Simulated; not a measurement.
## MgS: the effect of functional

The system is MgS.

```
S Mg
1.0
     3.95226    0.00000    0.00000
    -1.97613    3.42276    0.00000
     0.00000    0.00000    6.30099
S Mg
2 2
Direct
  0.66667 0.33333 0.87924
  0.33333 0.66667 0.37924
  0.33333 0.66667 0.99575
  0.66667 0.33333 0.49575
```

The cell comes from a database or a generator and needn't be the stable form of this composition.

The cell isn't the ideal one: volume scaled by 0.94.

Alike in all runs:

```yaml
Program: an electronic-structure code
Task: single point
Potentials_or_basis: all-electron LAPW, scalar-relativistic
Basis_error_allowed: 0.002 eV/atom
k_mesh: 8 × 8 × 4
Occupations: fermi-dirac, width 0.05 eV
Spin: no spin polarisation
```

```tsv
functional	cutoff	gap on the mesh (eV)	pressure (GPa)	largest force (eV/Å)
LDA	201 eV (chosen from the basis error)	3.46	1.7	0.04
PBEsol	200 eV (chosen from the basis error)	3.57	3.6	0.04
r2SCAN	200 eV (chosen from the basis error)	?	?	?
```

Question: What does the run with functional r2SCAN give?

Answer: gap on the mesh 4.45 eV; pressure 4.2 GPa; largest force 0.05 eV/Å.

Wall time of the runs with 4 atoms in the input: LDA single point, 7.4 s on 2 threads of Arm Neoverse V2; r2SCAN single point, 8.8 s on 2 threads of Arm Neoverse V2; PBEsol single point, 10 s on 2 threads of Arm Neoverse V1. This isn't a like-for-like benchmark. The hosts were shared with other jobs. The program was a development build.
